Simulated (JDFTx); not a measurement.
# TaSe2 (P-3m1) in JDFTx: reference runs

Reference runs on TaSe2: the cell as given and a disturbed copy.

Program: JDFTx 1.7.0 (patched build). These are calculated values, not measurements. Logs are shortened: lines on timing, memory, paths and dates and some standing lists are left out, and cuts for length are marked. The log counts tension as positive stress, the text compression.

**1. The crystal as given**

It takes space group P-3m1 (No. 164, trigonal). The conventional cell has a = 3.510 Å, b = 3.510 Å, c = 6.600 Å, α = 90.00°, β = 90.00°, γ = 120.00°. Ta (site symmetry -3m) has 6 Se at 2.60 Å as nearest neighbours. Around Se (site symmetry 3m) lie 3 Ta at 2.60 Å.

The cell is a database's computed one.

**2. Single point, PBE**

TaSe2.in

```
lattice \
    6.6326508515    -3.3163254259     0.0000000000 \
    0.0000000000     5.7440441319     0.0000000000 \
    0.0000000000     0.0000000000    12.4714343589
coords-type Lattice
ion Ta     0.0000000000     0.0000000000     0.0000000000 1
ion Se     0.3333333333     0.6666666667     0.2466072700 1
ion Se     0.6666666667     0.3333333333     0.7533927300 1

ion-species pseudo/Ta.upf
ion-species pseudo/Se.upf
elec-cutoff 43 344
elec-ex-corr gga-PBE
kpoint-folding 9 9 4
elec-smearing Fermi 0.0018374661
elec-n-bands 30
electronic-SCF nIterations 100 energyDiffThreshold 1e-09
electronic-minimize nIterations 30 energyDiffThreshold 1e-7
converge-empty-states yes
forces-output-coords Cartesian

dump-name run.$VAR
dump End Ecomponents EigStats BandEigs Kpoints Forces Stress
```

Potentials or basis: PseudoDojo-SR-PBE-0.5-standard.

Launch:

```sh
$ jdftx -c 1 -i TaSe2.in -o TaSe2.out
```

Standard output:

```text
*************** JDFTx 1.7.0 (patched build) ***************

Input parsed successfully to the following command list (including defaults):
[... the input with its defaults ...]

---------- Setting up symmetries ----------

Found 24 point-group symmetries of the bravais lattice
Found 12 space-group symmetries with basis
Applied RMS atom displacement 3.12666e-10 bohrs to make symmetries exact.

---------- Initializing the Grid ----------
R =
[      6.63265     -3.31633            0  ]
[            0      5.74404            0  ]
[            0            0      12.4714  ]
unit cell volume = 475.14
G =
[   0.947311    0.54693         -0  ]
[          0    1.09386          0  ]
[          0         -0   0.503806  ]
Minimum fftbox size, Smin = [  56  56  108  ]
Chosen fftbox size, S = [  56  56  108  ]

---------- Initializing tighter grid for wavefunction operations ----------
R =
[      6.63265     -3.31633            0  ]
[            0      5.74404            0  ]
[            0            0      12.4714  ]
unit cell volume = 475.14
G =
[   0.947311    0.54693         -0  ]
[          0    1.09386          0  ]
[          0         -0   0.503806  ]
Minimum fftbox size, Smin = [  40  40  76  ]
Chosen fftbox size, S = [  40  40  80  ]

---------- Exchange Correlation functional ----------
Initalized PBE GGA exchange.
Initalized PBE GGA correlation.

---------- Setting up pseudopotentials ----------
Width of ionic core gaussian charges (only for fluid interactions / plotting) set to 0

Reading pseudopotential file 'pseudo/Ta.upf':
  'Ta' pseudopotential, 'PBE' functional
  Generated using ONCVPSP code by D. R. Hamann
  13 valence electrons, 4 orbitals, 8 projectors, 1001 radial grid points, with lMax = 3
    5S    l: 0   occupation:  2.0   eigenvalue: -2.682802
    5P    l: 1   occupation:  6.0   eigenvalue: -1.447891
    5D    l: 2   occupation:  3.0   eigenvalue: -0.131962
    6S    l: 0   occupation:  2.0   eigenvalue: -0.200010
  Core radius for overlap checks: 2.22 bohrs.

Reading pseudopotential file 'pseudo/Se.upf':
  'Se' pseudopotential, 'PBE' functional
  Generated using ONCVPSP code by D. R. Hamann
  16 valence electrons, 3 orbitals, 6 projectors, 1001 radial grid points, with lMax = 2
    3D    l: 2   occupation: 10.0   eigenvalue: -1.952304
    4S    l: 0   occupation:  2.0   eigenvalue: -0.635300
    4P    l: 1   occupation:  4.0   eigenvalue: -0.239292
  Core radius for overlap checks: 1.83 bohrs.

Initialized 2 species with 3 total atoms.

Folded 1 k-points by 9x9x4 to 324 k-points.

---------- Setting up k-points, bands, fillings ----------
Reduced to 43 k-points under symmetry.
Computing the number of bands and number of electrons
Calculating initial fillings.
nElectrons:  45.000000   nBands: 30   nStates: 43

----- Setting up reduced wavefunction bases (one per k-point) -----
average nbasis = 6399.120 , ideal nbasis = 6399.087

---------- Setting up ewald sum ----------
Optimum gaussian width for ewald sums = 2.592171 bohr.
Real space sum over 1183 unit cells with max indices [  6  6  3  ]
Reciprocal space sum over 2299 terms with max indices [  5  5  9  ]

---------- Allocating electronic variables ----------
Initializing wave functions:  linear combination of atomic orbitals
Note: number of bands (30) exceeds available atomic orbitals (28)
Ta pseudo-atom occupations:   s ( 2 2 )  p ( 6 )  d ( 3 )
Se pseudo-atom occupations:   s ( 2 )  p ( 4 )  d ( 10 )
	FillingsUpdate:  mu: +0.359872925  nElectrons: 45.000000
LCAOMinimize: Iter:   0  F: -281.6978692973362399  |grad|_K:  4.061e-03  alpha:  1.000e+00
	FillingsUpdate:  mu: +0.371912173  nElectrons: 45.000000
LCAOMinimize: Iter:   1  F: -281.7429041728258881  |grad|_K:  2.600e-03  alpha:  8.255e-02  linmin: -2.421e-01  cgtest:  9.307e-01
LCAOMinimize: Encountered beta<0, resetting CG.
[... 17 lines of inner loops ...]
LCAOMinimize: Iter:   8  F: -281.7686941331344883  |grad|_K:  1.011e-06  alpha:  5.388e-01  linmin: -1.164e-04  cgtest:  3.829e-03
	FillingsUpdate:  mu: +0.410060398  nElectrons: 45.000000
LCAOMinimize: Iter:   9  F: -281.7686941376210257  |grad|_K:  2.789e-07  alpha:  2.267e-01  linmin: -1.421e-04  cgtest: -2.277e-03
LCAOMinimize: Converged (|Delta F|<1.000000e-06 for 2 iters).

-------- Electronic minimization -----------
Will mix electronic density at each iteration.
	FillingsUpdate:  mu: +0.410060398  nElectrons: 45.000000
	FillingsUpdate:  mu: +0.398171932  nElectrons: 45.000000
SCF: Cycle:  0   F: -281.813929474529402   dF: -4.524e-02   |Residual|: 1.174e-01   |deigs|: 8.438e-02
	FillingsUpdate:  mu: +0.404463458  nElectrons: 45.000000
SCF: Cycle:  1   F: -281.883940947816996   dF: -7.001e-02   |Residual|: 6.036e-02   |deigs|: 1.066e-02
	FillingsUpdate:  mu: +0.402586145  nElectrons: 45.000000
SCF: Cycle:  2   F: -281.889346368784004   dF: -5.405e-03   |Residual|: 2.347e-02   |deigs|: 6.092e-03
	FillingsUpdate:  mu: +0.404805764  nElectrons: 45.000000
SCF: Cycle:  3   F: -281.891454684832127   dF: -2.108e-03   |Residual|: 9.801e-03   |deigs|: 1.503e-03
	FillingsUpdate:  mu: +0.405695028  nElectrons: 45.000000
SCF: Cycle:  4   F: -281.891520641396880   dF: -6.596e-05   |Residual|: 3.629e-03   |deigs|: 1.182e-03
	FillingsUpdate:  mu: +0.406293191  nElectrons: 45.000000
SCF: Cycle:  5   F: -281.891545604221392   dF: -2.496e-05   |Residual|: 1.284e-03   |deigs|: 7.082e-04
	FillingsUpdate:  mu: +0.406430597  nElectrons: 45.000000
SCF: Cycle:  6   F: -281.891547250197050   dF: -1.646e-06   |Residual|: 4.218e-04   |deigs|: 1.836e-04
	FillingsUpdate:  mu: +0.406477714  nElectrons: 45.000000
SCF: Cycle:  7   F: -281.891548203615230   dF: -9.534e-07   |Residual|: 1.202e-04   |deigs|: 6.385e-05
	FillingsUpdate:  mu: +0.406466285  nElectrons: 45.000000
SCF: Cycle:  8   F: -281.891548414435306   dF: -2.108e-07   |Residual|: 6.178e-05   |deigs|: 2.198e-05
	FillingsUpdate:  mu: +0.406469193  nElectrons: 45.000000
SCF: Cycle:  9   F: -281.891548514666169   dF: -1.002e-07   |Residual|: 3.881e-05   |deigs|: 1.123e-05
	FillingsUpdate:  mu: +0.406468347  nElectrons: 45.000000
SCF: Cycle: 10   F: -281.891548555149939   dF: -4.048e-08   |Residual|: 1.395e-05   |deigs|: 8.464e-06
	FillingsUpdate:  mu: +0.406466712  nElectrons: 45.000000
SCF: Cycle: 11   F: -281.891548575863794   dF: -2.071e-08   |Residual|: 1.288e-05   |deigs|: 6.956e-06
	FillingsUpdate:  mu: +0.406466927  nElectrons: 45.000000
SCF: Cycle: 12   F: -281.891548584123996   dF: -8.260e-09   |Residual|: 4.058e-06   |deigs|: 3.503e-06
	FillingsUpdate:  mu: +0.406466728  nElectrons: 45.000000
SCF: Cycle: 13   F: -281.891548589004401   dF: -4.880e-09   |Residual|: 4.245e-06   |deigs|: 5.790e-06
	FillingsUpdate:  mu: +0.406466456  nElectrons: 45.000000
SCF: Cycle: 14   F: -281.891548590622278   dF: -1.618e-09   |Residual|: 3.094e-06   |deigs|: 2.321e-06
	FillingsUpdate:  mu: +0.406465771  nElectrons: 45.000000
SCF: Cycle: 15   F: -281.891548592058257   dF: -1.436e-09   |Residual|: 1.975e-06   |deigs|: 2.875e-06
	FillingsUpdate:  mu: +0.406465901  nElectrons: 45.000000
SCF: Cycle: 16   F: -281.891548592382321   dF: -3.241e-10   |Residual|: 9.217e-07   |deigs|: 1.131e-06
	FillingsUpdate:  mu: +0.406465690  nElectrons: 45.000000
SCF: Cycle: 17   F: -281.891548592668357   dF: -2.860e-10   |Residual|: 5.063e-07   |deigs|: 1.394e-06
SCF: Converged (|Delta E|<1.000000e-09 for 2 iters).

Setting wave functions to eigenvectors of Hamiltonian
Converging empty states (this may take a while): |deigs|: 2.790e-05

# Stress tensor in Cartesian coordinates [Eh/a0^3]:
[  -2.2572e-05            0            0  ]
[            0  -2.2572e-05            0  ]
[            0            0 -9.07251e-05  ]

# Ionic positions in lattice coordinates:
ion Ta   0.000000000000000   0.000000000000000   0.000000000000000 1
ion Se   0.333333333333333   0.666666666666667   0.246607270000000 1
ion Se   0.666666666666667   0.333333333333333   0.753392730000000 1

# Forces in Cartesian coordinates:
force Ta  -0.000000000000000   0.000000000000000  -0.000000000000000 1
force Se  -0.000000000000000  -0.000000000000000   0.006038249338951 1
force Se   0.000000000000000   0.000000000000000  -0.006038249338951 1

# Energy components:
   Eewald =     -166.0513340904549295
       EH =       89.2800019998958163
     Eloc =     -240.0187502347985173
      Enl =     -101.5421551538832148
      Exc =      -63.2289331047887657
 Exc_core =       25.7713581270791785
       KE =      173.8988887813680435
-------------------------------------
     Etot =     -281.8909236755823713
       TS =        0.0006249170860046
-------------------------------------
        F =     -281.8915485926683573

IonicMinimize: Iter:   0  F: -281.891548592668357  |grad|_K:  2.846e-03
IonicMinimize: None of the convergence criteria satisfied after 0 iterations.

#--- Lowdin population analysis ---
# oxidation-state Ta +0.471
# oxidation-state Se -0.150 -0.150

Dumping 'run.eigStats' ...
	eMin: -2.125291 at state 1 ( [ +0.000000 +0.000000 +0.250000 ] spin 0 )
	HOMO: +0.405761 at state 22 ( [ +0.111111 +0.222222 +0.000000 ] spin 0 )
	mu  : +0.406466
	LUMO: +0.406609 at state 29 ( [ +0.111111 +0.333333 -0.250000 ] spin 0 )
	eMax: +0.743060 at state 1 ( [ +0.000000 +0.000000 +0.250000 ] spin 0 )
	HOMO-LUMO gap: +0.000848
	Optical gap  : +0.007138 at state 0 ( [ +0.000000 +0.000000 +0.000000 ] spin 0 )
Done!
```

Wall time 5.9 min (1 thread of Intel Xeon Platinum 8488C (Sapphire Rapids), shared host); peak memory 0.49 GiB.

Results:

```yaml
Free_energy: -7670.6598 eV
Pressure: 1.3 GPa
Largest_force: 0.310 eV/Å
Band_gap_on_the_k_mesh: none (metal or under the smearing width)
Loewdin_charges: Ta +0.47; Se -0.15 e
```

Forces in eV/Å, atoms in the order of the input:
```
Ta   0.000  0.000  0.000
Se   0.000  0.000  0.310
Se   0.000  0.000 -0.310
```

Stress tensor (GPa, compression positive):
```
0.66 0.00 0.00
0.00 0.66 0.00
0.00 0.00 2.67
```

Levels at points of the mesh, in eV from the Fermi level:
```csv
k point,band 21,band 22,band 23,band 24,band 25,band 26
"(0.00, 0.00, 0.00)",-0.15,-0.15,-0.04,0.15,0.15,3.87
"(0.00, 0.00, 0.50)",-0.24,-0.24,0.14,0.14,0.70,4.09
```

Caveat: the atomic charges don't sum to the cell's charge; this functional lacks dispersion, which binds the layers, so the pressure and a relaxed spacing across them are unreliable.

(Continued in part 2 of 2.)
